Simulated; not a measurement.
**Calculated with an electronic-structure code: BaGaSnH, relaxation**

Launch command:

```bash
dft run input.yaml --threads 2 --pin off --max-ram 2560MiB --backend cpu --events-out ev --progress --plain --runs-dir out
```

Input:

```yaml
crystal:
  lattice:
    - [4.609415, 0.0, 0.0]
    - [-2.304708, 3.991871, 0.0]
    - [0.0, 0.0, 5.356587]
  atoms:
    - { symbol: Ba, position: [0.0, 0.0, 0.0] }
    - { symbol: Ga, position: [0.6667, 0.3333, 0.5509] }
    - { symbol: H, position: [0.6667, 0.3333, 0.8737] }
    - { symbol: Sn, position: [0.3333, 0.6667, 0.4424] }
  symmetry: { tolerance: 0.0003 }
kpoints:
  mp_grid: { grid: [6, 6, 6], shift: [0, 0, 0] }
magnetization:
  spin_polarized: false
scf:
  occupations: { method: fermi_dirac, width: 0.0572 }
  lower_state_search: "off"
hamiltonian:
  pseudopotentials: { kind: paw }
  xc: pbe
basis:
  ecutwfc: 420
  fft_grid_basis: typed
relax:
  max_steps: 60
  cell: { p_target: 0.0 }
  f_tol: 0.03
output:
  forces: true
  stress: true
  eigenvalues: true
  bader: true
  populations: true
  elf: true
  write_potential: true
  volumetric_format: npy
  dos:
    e_range: [-12, 8]
    de: 0.05
    projected: { site_lists: { Ba: [Ba], Ga: [Ga], H: [H], Sn: [Sn] } }
  write_density: true
checkpoint:
  read: saved_state
```

Origin of the cell: a database entry, scaled a little.

The saved state is a converged single point of the same cell.

Steps («new basis» is an SCF on plane waves selected anew at the same cell):

```csv
step,ΔF (meV/atom),max force component (eV/Å),P (GPa),volume (Å³),SCF iterations,step was
1,0.0,0.319,0.03,98.56,5,accepted
2,-3.9,0.329,0.11,98.99,7,accepted
3,13.6,0.887,0.56,97.09,7,rejected
4,-9.0,0.099,-0.11,98.94,12,accepted
5,-9.2,0.081,0.15,98.26,6,accepted
6,-9.3,0.073,0.09,98.41,4,accepted
7,-9.4,0.005,0.00,98.54,5,accepted
8,-9.4,0.005,0.00,98.54,7,new basis
```

Step 1, with forces in eV/Å:

```xyz
4
Lattice="4.609 0.000 0.000 -2.305 3.992 0.000 0.000 0.000 5.357" Properties=species:S:1:pos:R:3:forces:R:3 pbc="T T T" step=1
Ba    0.000    0.000    0.000    0.000    0.000   -0.319
Ga    2.305    1.331    2.951    0.000    0.000    0.279
H     2.305    1.331    4.680    0.000    0.000    0.121
Sn    0.000    2.661    2.370    0.000    0.000   -0.081
```

Step 2, with forces in eV/Å:

```xyz
4
Lattice="4.613 0.000 0.000 -2.306 3.995 0.000 0.000 0.000 5.372" Properties=species:S:1:pos:R:3:forces:R:3 pbc="T T T" step=2
Ba    0.000    0.000   -0.197    0.000    0.000    0.329
Ga    2.306    1.332    3.061    0.000    0.000   -0.207
H     2.306    1.332    4.780    0.000    0.000    0.154
Sn    0.000    2.663    2.386    0.000    0.000   -0.276
```

Step 4, with forces in eV/Å:

```xyz
4
Lattice="4.611 0.000 0.000 -2.306 3.993 0.000 0.000 0.000 5.374" Properties=species:S:1:pos:R:3:forces:R:3 pbc="T T T" step=4
Ba    0.000    0.000   -0.109    0.000    0.000   -0.020
Ga    2.306    1.331    3.035    0.000    0.000   -0.062
H     2.306    1.331    4.762    0.000    0.000    0.099
Sn    0.000    2.662    2.345    0.000    0.000   -0.017
```

Step 5, with forces in eV/Å:

```xyz
4
Lattice="4.599 0.000 0.000 -2.300 3.983 0.000 0.000 0.000 5.363" Properties=species:S:1:pos:R:3:forces:R:3 pbc="T T T" step=5
Ba    0.000    0.000   -0.114    0.000    0.000   -0.009
Ga    2.300    1.328    3.032    0.000    0.000   -0.074
H     2.300    1.328    4.761    0.000    0.000    0.081
Sn    0.000    2.655    2.334    0.000    0.000    0.003
```

Step 6, with forces in eV/Å:

```xyz
4
Lattice="4.602 0.000 0.000 -2.301 3.985 0.000 0.000 0.000 5.365" Properties=species:S:1:pos:R:3:forces:R:3 pbc="T T T" step=6
Ba    0.000    0.000   -0.117    0.000    0.000   -0.003
Ga    2.301    1.328    3.035    0.000    0.000   -0.073
H     2.301    1.328    4.765    0.000    0.000    0.073
Sn    0.000    2.657    2.335    0.000    0.000    0.003
```

Step 8, with forces in eV/Å:

```xyz
4
Lattice="4.603 0.000 0.000 -2.302 3.986 0.000 0.000 0.000 5.370" Properties=species:S:1:pos:R:3:forces:R:3 pbc="T T T" step=8
Ba    0.000    0.000   -0.121    0.000    0.000    0.001
Ga    2.302    1.329    3.033    0.000    0.000   -0.005
H     2.302    1.329    4.777    0.000    0.000    0.004
Sn    0.000    2.658    2.336    0.000    0.000    0.000
```

```yaml
Free_energy_lowered_by: 9.4 meV/atom
Volume_change: -0.03 %
Final_pressure: 0.00 GPa
Relaxation_steps_listed: 8
Gap_on_the_mesh: 0.09 eV
```

Caveats: the relaxation held the start's symmetry, so the end may be a saddle point.

The run took 100 s on 2 threads of Arm Neoverse N1, on a shared host, peak memory 0.42 GiB, from a saved density.
